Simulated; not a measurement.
**How far is PAW off for NbGa₃?**

```xyz
4
Lattice="-1.9155 1.9155 4.3525 1.9155 -1.9155 4.3525 1.9155 1.9155 -4.3525" Properties=species:S:1:pos:R:3 pbc="T T T"
Nb    0.0000    0.0000    0.0000
Ga    0.0000    0.0000    4.3525
Ga    0.0000    1.9155    2.1762
Ga    1.9155    0.0000    2.1762
```

Atoms are numbered in the order listed.

The geometry is COD entry 8107412, unchecked; take it as a test cell. The listed cell was then made from it by scaling, straining or moving an atom.

Levels of theory: DFT, LDA, PAW with the program's default frozen-core files, scalar-relativistic; DFT, LDA, all-electron PAW with datasets made for the crystal, scalar-relativistic; DFT, LDA, all-electron LAPW, scalar-relativistic.

For PAW: a Γ-centred 14×14×14 k mesh, Fermi–Dirac smearing of 0.05 eV, cutoff 420 eV, no spin polarisation; the PAW files were made with PBE, and the program remakes their frozen cores for this functional. The crystal-made all-electron datasets (AE datasets) take a cutoff of 260 eV at this cell. LAPW targets a basis error of 0.5 meV/atom. The runs share mesh, smearing and spin set-up. Plane-wave (PAW) pressures include the program's estimate of the Pulay term.

Stress and pressure are positive in compression.

The change that made this cell: equal xx and yy strain of +1 %.

No spin–orbit coupling: at heavy atoms the gradients can be off by tens of per cent for that reason.

In a metal, gradients converge slowly with the k mesh: the values move by tens of per cent from one mesh to another, at times in sign, so only the comparison on one mesh counts.

```json
{"quantity": "pressure (GPa)", "PAW": "-7.77", "AE datasets": "-7.74", "LAPW": "-7.74"}
{"quantity": "stress xx (GPa)", "PAW": "-8.90", "AE datasets": "-8.86", "LAPW": "-8.86"}
{"quantity": "stress zz (GPa)", "PAW": "-5.52", "AE datasets": "-5.49", "LAPW": "-5.49"}
{"quantity": "field gradient Vzz at Nb1 (10²¹ V/m²)", "PAW": "-7.57", "AE datasets": "-7.71", "LAPW": "–"}
{"quantity": "field gradient Vzz at Ga2 (10²¹ V/m²)", "PAW": "11.80", "AE datasets": "11.76", "LAPW": "–"}
{"quantity": "field gradient Vzz at Ga3 (10²¹ V/m²)", "PAW": "-2.79", "AE datasets": "-2.81", "LAPW": "–"}
```

PAW's pressure differs from the LAPW value by -0.03 GPa.

Run times: 3 timed runs behind this (inputs of 4 atoms) took 29 s to 5.3 min of wall time each, on one thread of Arm Neoverse V1. Launch command: `dft run input.yaml --threads 1 --pin off --max-ram 4096MiB --backend cpu --events-out ev --progress --plain --runs-dir out`. The hosts were shared with other jobs. The program was a development build.
